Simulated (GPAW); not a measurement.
Crystal: NbB2.

```xyz
3
Lattice="3.0860 0.0000 0.0000 -1.5430 2.6726 0.0000 0.0000 0.0000 3.3060" Properties=species:S:1:pos:R:3 pbc="T T T"
Nb    0.0000    0.0000    0.0000
B     1.5430    0.8909    1.6530
B     0.0000    1.7817    1.6530
```

| Item | Value |
| --- | --- |
| Program | GPAW 26.7.0 |
| Task | single point |
| Functional | PBEsol |
| Potentials or basis | PAW data sets generated in the run's folder for this functional |
| Cutoff | 800 eV |
| Basis | pw |
| k mesh | 10 × 10 × 8 |
| Occupations | fermi-dirac, width 0.05 eV |
| Spin | no spin polarisation |

On this cell: pressure -0.7 GPa; largest force under 0.003 eV/Å; band gap on the k mesh none (metal or under the smearing width).

The same run follows on a disturbed copy (atoms moved at random, drawn with an rms of 0.05 Å):

```
CELL_PARAMETERS angstrom
3.08600 0.00000 0.00000
-1.54300 2.67255 0.00000
0.00000 0.00000 3.30600
ATOMIC_POSITIONS crystal
Nb 0.99811 0.99417 0.01043
B 0.66036 0.33009 0.49481
B 0.34040 0.65553 0.51806
```

What changes?

The energy (extrapolated to zero smearing) moves by +13.7 meV/atom; pressure -0.1 GPa; largest force 0.932 eV/Å; band gap on the k mesh none (metal or under the smearing width).

Forces on the atoms (eV/Å):
```
Nb   0.103 -0.039 -0.201
B    0.684 -0.301  0.558
B   -0.787  0.340 -0.356
```

Stress tensor (GPa, compression positive):
```
 0.86 -0.29  0.09
-0.29  0.50 -0.03
 0.09 -0.03 -1.80
```

Time and hardware: of two timed runs behind this (PBEsol single point; inputs of 3 atoms), the shorter needed 40 s of wall time and the longer 3.5 min, on one thread of Arm Neoverse V2. The hosts were shared with other jobs, which can slow a run.
